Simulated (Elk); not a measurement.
Changing the Hamiltonian for KBr

```yaml
crystal:
  lattice:
    - [0.00000, 3.29454, 3.29454]
    - [3.29454, 0.00000, 3.29454]
    - [3.29454, 3.29454, 0.00000]
  atoms:
    - { symbol: K, position: [0.00000, 0.00000, 0.00000] }
    - { symbol: Br, position: [0.50000, 0.50000, 0.50000] }
```

Atoms are numbered in the order listed.

The cell is the one relaxed in the Materials Project (mp-23251), not relaxed further here; entries there can be hypothetical.

Level of theory: DFT, PBE, all-electron APW+lo, Dirac cores, scalar-relativistic bands (Elk 11.2.3 with local patches).

The runs use a Γ-centred 7×7×7 k mesh, Fermi–Dirac smearing of 0.0272 eV, R·Kmax = 8 on the mean sphere radius, lmax = 10, no spin polarisation; local orbitals for empty d or f shells were added to the species files; no run of a second program bears this one out, and levels, gaps and moments can depend on Elk's basis and start.

Sphere radii are held at K 2.40, Br 2.40 bohr in all runs.

| run | gap on the k mesh (eV) | sphere charge K1 (e) | sphere charge Br2 (e) |
| --- | --- | --- | --- |
| base (PBE) | ? | 17.591 | 33.539 |
| TB-mBJ exchange potential | ? | 17.659 | 33.707 |
| TB-mBJ exchange potential and spin-orbit coupling | 6.83 | 17.659 | 33.706 |
| spin-orbit coupling on | ? | 17.591 | 33.539 |

(1) Fill in "gap on the k mesh (eV)" for the row "TB-mBJ exchange potential".

(2) Fill in "gap on the k mesh (eV)" for the row "spin-orbit coupling on".

(3) Give the missing entry: row "base (PBE)", column "gap on the k mesh (eV)".

Answers

(1) 6.97.

(2) 4.31.

(3) 4.47.

Cost: 4 timed runs behind this (inputs of 2 atoms) needed 43 to 98 s of wall time each, on one thread of Arm Neoverse V1 or Arm Neoverse V2. Launch command: `OMP_NUM_THREADS=1 elk`. The hosts were shared, so the times are rough.
